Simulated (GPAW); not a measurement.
Crystal: CsAu.

```xyz
2
Lattice="4.2580 0.0000 0.0000 0.0000 4.2580 0.0000 0.0000 0.0000 4.2580" Properties=species:S:1:pos:R:3 pbc="T T T"
Au    0.0000    0.0000    0.0000
Cs    2.1290    2.1290    2.1290
```

Base run:

| Property | Result |
| --- | --- |
| Program | GPAW 26.7.0 |
| Functional | PBEsol |
| Potentials or basis | PAW data sets generated in the run's folder for this functional |
| Cutoff | 600 eV |
| Basis | pw |
| k mesh | 6 × 6 × 6 |
| Occupations | fermi-dirac, width 0.05 eV |
| Spin | no spin polarisation |

Its results: band gap on the k mesh 0.83 eV, indirect (least direct gap 1.46 eV); pressure -0.7 GPa.

Q: After a change of settings the same cell gave: band gap on the k mesh 0.67 eV, indirect (least direct gap 1.31 eV); pressure -0.6 GPa. Which change was it?
A. functional from PBEsol to LDA; potentials or basis from PAW data sets generated in the run's folder for this functional to the program's PAW data sets (release 1.2.1) made for this functional
B. hubbard terms from none to Au d U = 2 eV
C. hubbard terms from none to Au d U = 4 eV
D. functional from PBEsol to r2SCAN; potentials or basis from PAW data sets generated in the run's folder for this functional to GPAW PAW data sets (gpaw-data 1.2.1)

A: B.

Caveats: with these Cu and Au data sets, volumes or pressures lay over 1.5 % or 2 GPa off other programs in two to four cells of ten; spin-orbit coupling is left out, which moves the levels of the heavy elements; the U is typed as a test and isn't derived for this compound (some runs).

Not every run made on this cell is shown here.

Wall-clock times with 2 atoms in the input: PBEsol+U band structure (6 runs), 89 to 95 s each; PBEsol band structure, 2.3 min; LDA band structure, 2.4 min; r2SCAN band structure, 6.2 min. They ran on one thread of Arm Neoverse V1 or Intel Xeon at 2.5 GHz (Skylake/Cascade Lake). The times give a sense of scale, and aren't a controlled comparison. The hosts were shared, so the times are rough.
